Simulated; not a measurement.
This script for a short molecular-dynamics run of TiO₂, space group I4_1/amd with the program through its Python package holds a mistake.

The script, `md_tio2.py`:
```python
'''Born-Oppenheimer dynamics of TiO2.'''

import dft as az
import numpy as np

structure = (
    az.Lattice.of([-1.8921, 1.8921, 4.7573], [1.8921, -1.8921, 4.7573], [1.8921, 1.8921, -4.7573])
    .atom('Ti', [0.0, 0.0, 0.0])
    .atom('Ti', [0.75, 0.25, 0.5])
    .atom('O', [0.2081, 0.2081, 0.0])
    .atom('O', [0.9581, 0.4581, 0.5])
    .atom('O', [0.5419, 0.0419, 0.5])
    .atom('O', [0.7919, 0.7919, 0.0])
)

# a coarse mesh keeps each step cheap
calc = structure.calculation()
calc = calc.functional('pbe')
calc = calc.basis(450)
calc = calc.kpoints(density=1.0)
calc = calc.occupations('Fixed')
calc = calc.md('nvt_langevin', timestep=2.0 * az.fs, steps=25, temperature=300, friction=0.02, initial_velocities='maxwell_boltzmann', seed=980)
steps = []


def follow(event):
    if event['event'] != 'md_step':
        return
    row = event['data']
    steps.append(row)
    print(f't = {row["time_fs"]:6.1f} fs  E_pot = {row["lagrangian_ev"]:.4f} eV  E_kin = {row["e_kin_ev"]:.4f} eV  T = {row["temperature_k"]:7.1f} K')


outcome = calc.session().plan(threads=1).execute(on_event=follow)
summary = outcome.report()

temperature = np.array([s['temperature_k'] for s in steps])
print(f'mean temperature of the second half {temperature[len(steps) // 2 :].mean():.1f} K')

track = np.array([s['positions_ang'] for s in steps])
names = np.array([site.symbol for site in outcome.lattice.sites])
for name in sorted(set(names)):
    msd = ((track[:, names == name] - track[0, names == name]) ** 2).sum(axis=2).mean(axis=1)
    print(f'mean square displacement of {name} (A^2):', np.round(msd[:: max(len(msd) // 6, 1)], 4))

print('last positions (A) and velocities (A/fs)')
for site, xyz, vel in zip(outcome.lattice.sites, steps[-1]['positions_ang'], steps[-1]['velocities_ang_fs']):
    print(f'{site.symbol:2s}', ' '.join(f'{v:8.4f}' for v in xyz), ' ', ' '.join(f'{v:9.5f}' for v in vel))
```

```console
$ python md_tio2.py
DeckWarning: md: disabling space-group detection — thermal motion breaks the input geometry's symmetry, so no spatial operation reduces the k-mesh or symmetrises the density; time reversal is kept, so that k and −k are solved as one point where they differ and the mesh holds both, and exact exchange and, on two spinor components, a DFT+U term hold to it where the run has them: on two components no moment then forms, and a state that bears one, which a typed moment (crystal.atoms[].spin; refused beside efield: under a hybrid functional) reaches, can lie lower, under hf by electronvolts; crystal.symmetry.detect: false (a key that needs symmetry detection or time reversal refuses this as the deck is read) with time_reversal: false beside it drops time reversal too
t =    0.0 fs  E_pot = -7277.5041 eV  E_kin = 0.1939 eV  T =   250.0 K
t =    2.0 fs  E_pot = -7277.5006 eV  E_kin = 0.2305 eV  T =   297.2 K
t =    4.0 fs  E_pot = -7277.4935 eV  E_kin = 0.2373 eV  T =   306.0 K
t =    6.0 fs  E_pot = -7277.4859 eV  E_kin = 0.2445 eV  T =   315.3 K
t =    8.0 fs  E_pot = -7277.4790 eV  E_kin = 0.2736 eV  T =   352.7 K
t =   10.0 fs  E_pot = -7277.4717 eV  E_kin = 0.2605 eV  T =   335.9 K
t =   12.0 fs  E_pot = -7277.4646 eV  E_kin = 0.1972 eV  T =   254.3 K
t =   14.0 fs  E_pot = -7277.4560 eV  E_kin = 0.1744 eV  T =   224.9 K
t =   16.0 fs  E_pot = -7277.4464 eV  E_kin = 0.1678 eV  T =   216.4 K
t =   18.0 fs  E_pot = -7277.4367 eV  E_kin = 0.1518 eV  T =   195.8 K
t =   20.0 fs  E_pot = -7277.4239 eV  E_kin = 0.1836 eV  T =   236.8 K
t =   22.0 fs  E_pot = -7277.4081 eV  E_kin = 0.1603 eV  T =   206.7 K
t =   24.0 fs  E_pot = -7277.3905 eV  E_kin = 0.1649 eV  T =   212.7 K
t =   26.0 fs  E_pot = -7277.3688 eV  E_kin = 0.1837 eV  T =   236.9 K
t =   28.0 fs  E_pot = -7277.3462 eV  E_kin = 0.1852 eV  T =   238.8 K
t =   30.0 fs  E_pot = -7277.3240 eV  E_kin = 0.1679 eV  T =   216.5 K
t =   32.0 fs  E_pot = -7277.2999 eV  E_kin = 0.1536 eV  T =   198.1 K
t =   34.0 fs  E_pot = -7277.2784 eV  E_kin = 0.0786 eV  T =   101.3 K
t =   36.0 fs  E_pot = -7277.2618 eV  E_kin = 0.0947 eV  T =   122.0 K
t =   38.0 fs  E_pot = -7277.2544 eV  E_kin = 0.1115 eV  T =   143.8 K
t =   40.0 fs  E_pot = -7277.2535 eV  E_kin = 0.1413 eV  T =   182.2 K
t =   42.0 fs  E_pot = -7277.2511 eV  E_kin = 0.1187 eV  T =   153.0 K
t =   44.0 fs  E_pot = -7277.2488 eV  E_kin = 0.1034 eV  T =   133.3 K
t =   46.0 fs  E_pot = -7277.2455 eV  E_kin = 0.1140 eV  T =   147.0 K
t =   48.0 fs  E_pot = -7277.2391 eV  E_kin = 0.1375 eV  T =   177.3 K
t =   50.0 fs  E_pot = -7277.2338 eV  E_kin = 0.1597 eV  T =   206.0 K
Traceback (most recent call last):
  File "md_tio2.py", line 35, in <module>
    summary = outcome.report()
TypeError: 'dict' object is not callable
$ echo $?
1
```
(Warnings from the package without file and line.)

What is wrong, and how is it mended?

The fault: report is a dict, not a method. The correction:

Script `md_tio2.py`:
```python
'''Born-Oppenheimer dynamics of TiO2.'''

import dft as az
import numpy as np

structure = (
    az.Lattice.of([-1.8921, 1.8921, 4.7573], [1.8921, -1.8921, 4.7573], [1.8921, 1.8921, -4.7573])
    .atom('Ti', [0.0, 0.0, 0.0])
    .atom('Ti', [0.75, 0.25, 0.5])
    .atom('O', [0.2081, 0.2081, 0.0])
    .atom('O', [0.9581, 0.4581, 0.5])
    .atom('O', [0.5419, 0.0419, 0.5])
    .atom('O', [0.7919, 0.7919, 0.0])
)

# a coarse mesh keeps each step cheap
calc = structure.calculation()
calc = calc.functional('pbe')
calc = calc.basis(450)
calc = calc.kpoints(density=1.0)
calc = calc.occupations('Fixed')
calc = calc.md('nvt_langevin', timestep=2.0 * az.fs, steps=25, temperature=300, friction=0.02, initial_velocities='maxwell_boltzmann', seed=980)
steps = []


def follow(event):
    if event['event'] != 'md_step':
        return
    row = event['data']
    steps.append(row)
    print(f't = {row["time_fs"]:6.1f} fs  E_pot = {row["lagrangian_ev"]:.4f} eV  E_kin = {row["e_kin_ev"]:.4f} eV  T = {row["temperature_k"]:7.1f} K')


outcome = calc.session().plan(threads=1).execute(on_event=follow)
summary = outcome.report

temperature = np.array([s['temperature_k'] for s in steps])
print(f'mean temperature of the second half {temperature[len(steps) // 2 :].mean():.1f} K')

track = np.array([s['positions_ang'] for s in steps])
names = np.array([site.symbol for site in outcome.lattice.sites])
for name in sorted(set(names)):
    msd = ((track[:, names == name] - track[0, names == name]) ** 2).sum(axis=2).mean(axis=1)
    print(f'mean square displacement of {name} (A^2):', np.round(msd[:: max(len(msd) // 6, 1)], 4))

print('last positions (A) and velocities (A/fs)')
for site, xyz, vel in zip(outcome.lattice.sites, steps[-1]['positions_ang'], steps[-1]['velocities_ang_fs']):
    print(f'{site.symbol:2s}', ' '.join(f'{v:8.4f}' for v in xyz), ' ', ' '.join(f'{v:9.5f}' for v in vel))
```

The mended script runs so:

Running `python md_tio2.py` prints:
```text
DeckWarning: md: disabling space-group detection — thermal motion breaks the input geometry's symmetry, so no spatial operation reduces the k-mesh or symmetrises the density; time reversal is kept, [...]
t =    0.0 fs  E_pot = -7277.5041 eV  E_kin = 0.1939 eV  T =   250.0 K
t =    2.0 fs  E_pot = -7277.5006 eV  E_kin = 0.2305 eV  T =   297.2 K
t =    4.0 fs  E_pot = -7277.4935 eV  E_kin = 0.2373 eV  T =   306.0 K
t =    6.0 fs  E_pot = -7277.4859 eV  E_kin = 0.2445 eV  T =   315.3 K
t =    8.0 fs  E_pot = -7277.4790 eV  E_kin = 0.2736 eV  T =   352.7 K
t =   10.0 fs  E_pot = -7277.4717 eV  E_kin = 0.2605 eV  T =   335.9 K
t =   12.0 fs  E_pot = -7277.4646 eV  E_kin = 0.1972 eV  T =   254.3 K
t =   14.0 fs  E_pot = -7277.4560 eV  E_kin = 0.1744 eV  T =   224.9 K
t =   16.0 fs  E_pot = -7277.4464 eV  E_kin = 0.1678 eV  T =   216.4 K
t =   18.0 fs  E_pot = -7277.4367 eV  E_kin = 0.1518 eV  T =   195.8 K
t =   20.0 fs  E_pot = -7277.4239 eV  E_kin = 0.1836 eV  T =   236.8 K
t =   22.0 fs  E_pot = -7277.4081 eV  E_kin = 0.1603 eV  T =   206.7 K
t =   24.0 fs  E_pot = -7277.3905 eV  E_kin = 0.1649 eV  T =   212.7 K
t =   26.0 fs  E_pot = -7277.3688 eV  E_kin = 0.1837 eV  T =   236.9 K
t =   28.0 fs  E_pot = -7277.3462 eV  E_kin = 0.1852 eV  T =   238.8 K
t =   30.0 fs  E_pot = -7277.3240 eV  E_kin = 0.1679 eV  T =   216.5 K
t =   32.0 fs  E_pot = -7277.2999 eV  E_kin = 0.1536 eV  T =   198.1 K
t =   34.0 fs  E_pot = -7277.2784 eV  E_kin = 0.0786 eV  T =   101.3 K
t =   36.0 fs  E_pot = -7277.2618 eV  E_kin = 0.0947 eV  T =   122.0 K
t =   38.0 fs  E_pot = -7277.2544 eV  E_kin = 0.1115 eV  T =   143.8 K
t =   40.0 fs  E_pot = -7277.2535 eV  E_kin = 0.1413 eV  T =   182.2 K
t =   42.0 fs  E_pot = -7277.2511 eV  E_kin = 0.1187 eV  T =   153.0 K
t =   44.0 fs  E_pot = -7277.2488 eV  E_kin = 0.1034 eV  T =   133.3 K
t =   46.0 fs  E_pot = -7277.2455 eV  E_kin = 0.1140 eV  T =   147.0 K
t =   48.0 fs  E_pot = -7277.2391 eV  E_kin = 0.1375 eV  T =   177.3 K
t =   50.0 fs  E_pot = -7277.2338 eV  E_kin = 0.1597 eV  T =   206.0 K
mean temperature of the second half 173.6 K
mean square displacement of O (A^2): [0.     0.003  0.011  0.0204 0.0314 0.0374 0.0381]
mean square displacement of Ti (A^2): [0.     0.0008 0.0028 0.0053 0.0073 0.0094 0.0108]
last positions (A) and velocities (A/fs)
Ti  -0.0293  -0.0439   0.0299    -0.00013   0.00189  -0.00231
Ti   0.0914   1.9902   2.3461     0.00076   0.00274  -0.00342
O   -0.2555  -0.0018   1.9358     0.00025  -0.00392   0.00016
O   -0.0305   2.1187   4.3163    -0.00309  -0.00513  -0.00052
O    0.0075   1.9505   0.3155    -0.00458   0.00240   0.00110
O   -0.0301  -0.0616   7.4249     0.00156   0.00497   0.00044
```
(Warnings from the package without file and line, shortened.)

Notes:
- Absolute energies stand on the zero of these potentials, so only differences at equal settings mean something. A total without «per atom» is that of the cell as typed.
- Spin is left out of this run.
- Energy and stress may still move on a finer k-point mesh.
- The starting cell is as deposited in a crystallographic database; the results hold for this polymorph, which needn't be the stable one.
- A small cell, a coarse mesh and a very short run: it shows the set-up and gives no equilibrium averages.
- Timing: 2.1 min on 1 thread of Arm Neoverse N1, on a shared host, peak memory 0.39 GiB.

(Lines on the test bed's own set-up are left out of the output.)
